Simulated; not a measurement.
# BaAlGaO₄: 17O NMR of the central transition

Cell: a computed structure from the Materials Project (it need not be an observed phase).

Space group C2 (No. 5); a = 9.2951, b = 5.3053, c = 9.0905 Å, β = 91.00°.

| site | Wyckoff | site symmetry | x | y | z |
| --- | --- | --- | --- | --- | --- |
| Ba | 4c | 1 | 0.4996 | 0.5033 | 0.7537 |
| Al | 4c | 1 | 0.6657 | 0.0116 | 0.9472 |
| Ga | 4c | 1 | 0.3349 | 0.0068 | 0.4476 |
| O7 | 4c | 1 | 0.3419 | 0.0416 | 0.2461 |
| O9 | 2b | 2 | 0.5000 | 0.8300 | 0.5000 |
| O10 | 4c | 1 | 0.1661 | 0.8357 | 0.4839 |
| O12 | 2a | 2 | 0.5000 | 0.1458 | 0.0000 |
| O13 | 4c | 1 | 0.3176 | 0.6856 | 0.0111 |

One atom of each set is listed; the run and its k-mesh use a cell of 14 atoms with edges of 5.35, 5.35, 9.09 Å.

Computed with an electronic-structure code: DFT, r2SCAN, plane waves and PAW, scalar-relativistic, 500 eV cutoff, Γ-centred 5×5×3 k-points, Fermi–Dirac smearing 0.02 eV.

17O has I = 5/2 and Q = -25.58 mb (Pyykkö 2018); at 18.8 T its Larmor frequency is ν₀ = 108.6 MHz. Only the quadrupole interaction is simulated: positions count from each site's isotropic chemical shift, and J coupling is left out, as are shift anisotropy and dipolar coupling, which fast spinning averages.

Task: What does the 17O spectrum (fast magic-angle spinning) show for each site?

Result: 

| site | first shell | C_Q (MHz) | η | P_Q (MHz) | δ_QIS (ppm) | breadth (kHz) |
| --- | --- | --- | --- | --- | --- | --- |
| O7 | 1 Al at 1.76 Å, 1 Ga at 1.84 Å, angle 168°; also 3 Ba at 2.86–3.21 Å | -3.54 | 0.05 | 3.54 | -6.37 | 1.51 |
| O9 | 2 Ga at 1.85 Å, angle 119°; also 2 Ba at 2.89 Å | -4.45 | 0.62 | 4.73 | -11.4 | 2.86 |
| O10 | 2 Ga at 1.85 Å, angle 122°; also 2 Ba at 2.78–3.05 Å | -4.43 | 0.58 | 4.68 | -11.1 | 2.80 |
| O12 | 2 Al at 1.77 Å, angle 133°; also 2 Ba at 2.93 Å | -1.96 | 0.52 | 2.05 | -2.13 | 0.538 |
| O13 | 2 Al at 1.78 Å, angle 130°; also 2 Ba at 2.87–3.07 Å | -1.94 | 0.24 | 1.95 | -1.94 | 0.480 |

δ_QIS = −(ν_Q²/30ν₀²)[I(I+1) − 3/4](1 + η²/3) × 10⁶ ppm with ν_Q = 3|C_Q|/[2I(2I−1)]; it falls as 1/B₀² in ppm, and the breadth as 1/B₀ in kHz.

At O9, O10 and O13 V_zz runs parallel to the line that joins its two neighbours (within 8°) in each case. At O7 V_zz points along the line of its two bonds (within 4°).

The largest force is 0.3 eV/Å, so the atoms aren't at the calculated equilibrium and relaxing them would move these values.

Hardware: 1 thread of AMD EPYC 9R45 (Zen 5) (x86_64; 90 cores open to the job, memory cap 2.5 GiB, no GPU), a shared host with a load of 0.6 a core. Wall time 49 s, CPU time 49 s, peak memory 1.1 GiB.
